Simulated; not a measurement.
## Se vacancy in La2Cu2SeSO2, calculated

Level of theory: PBE, collinear spin, scalar-relativistic; plane waves to 420 eV (PAW set soft_2), k-mesh 2×2×2 shifted by half a step.

The relaxed host crystal (Kohn–Sham gap 1.59 eV over the whole zone):

```
Cu La O S Se
1.0
     4.03567    0.00000    0.00000
     0.00000    4.03567    0.00000
     0.00000    0.00000    8.72324
Cu La O S Se
2 2 2 1 1
Direct
  0.00000 0.50000 0.48664
  0.50000 0.00000 0.48664
  0.50000 0.50000 0.86178
  0.00000 0.00000 0.14893
  0.00000 0.50000 0.00568
  0.50000 0.00000 0.00568
  0.50000 0.50000 0.33860
  0.00000 0.00000 0.66605
```

Supercell of 32 atoms, rows of the matrix [[0,2,0],[2,0,0],[0,0,-1]] times the cell vectors; Se vacancy at (0.000, 0.000, 0.666) in fractions of the cell above. Atoms are relaxed at the host's cell, from a start shaken by 0.03 Å near the defect; charged cells sit in a uniform background. The cell loses 1 of its 4 Se, so this is a heavily defective crystal.

Distances from the empty Se site (Å), by shell of the perfect crystal:

```
shell  perfect crystal  charge +2  charge +1  charge 0
 4 Cu             2.55       3.04       2.42      2.25
 4 La             3.33       3.38       3.36      3.34
  4 O             3.58       3.50       3.54      3.55
```

```
charge  moment of the cell (μB)  gap of the cell on the mesh (eV)           carriers
    +2                     0.00                              1.47  none in the bands
    +1                     1.00                              0.24  none in the bands
     0                     0.00                              2.00  none in the bands
```

On this mesh the host's own supercell has a gap of 2.41 eV.

Formation energy of the neutral defect: 2.54 eV, taking atoms from and to the elements' standard states (no corrections for gases), so it belongs to those chemical potentials alone.

Caveats: at charge +2: net starting moment lost; at charge 0: net starting moment lost; semilocal functionals make gaps too small, which shifts levels too; small supercell, so energies and levels can be off by tenths of an eV; one random start near the defect, so other minima are possible.

The copper shell responds most strongly to the vacancy's charge, moving from 3.04 Å at +2 to 2.25 Å in the neutral cell, while lanthanum hardly moves. This suggests that the electrons left by selenium occupy a vacancy state with substantial Cu 4s–4p character, bonding among the neighbouring copper atoms. Filling it draws them towards the empty site; emptying it leaves mutually repelling Cu⁺ ions that relax towards their remaining anions. Oxygen shifts slightly inwards, most at +2, as expected for an anion near a positively charged vacancy.

The moment at +1 fits a singly occupied defect state, so the 0.24 eV gap probably separates its filled and empty spin channels rather than the host bands. The neutral formation energy refers to selenium-rich conditions; a lower selenium chemical potential would make the vacancy easier to form. The strong relaxation could favour paired electrons, but without formation energies for the charged cells it remains open whether +1 is stable against disproportionation into the neutral and +2 states.

Run times: 7 of the runs behind this needed 4.4 s to 9.5 min of wall time each (median 97 s), on 8 threads of Arm Neoverse V1. Of these: PBE single point (32 atoms), 4.4 s; PBE cell relaxation (8 atoms), 41 s; PBE phonon run, 97 s; PBE relaxation (3 runs, 31 atoms), 4.2 to 9.5 min each. Launch command: `dft run input.yaml --threads 8 --pin off --max-ram 14336MiB --backend cpu --events-out ev --progress --plain --runs-dir out`. The times give a sense of scale, and aren't a controlled comparison. The machines were shared, and the program was a development build.
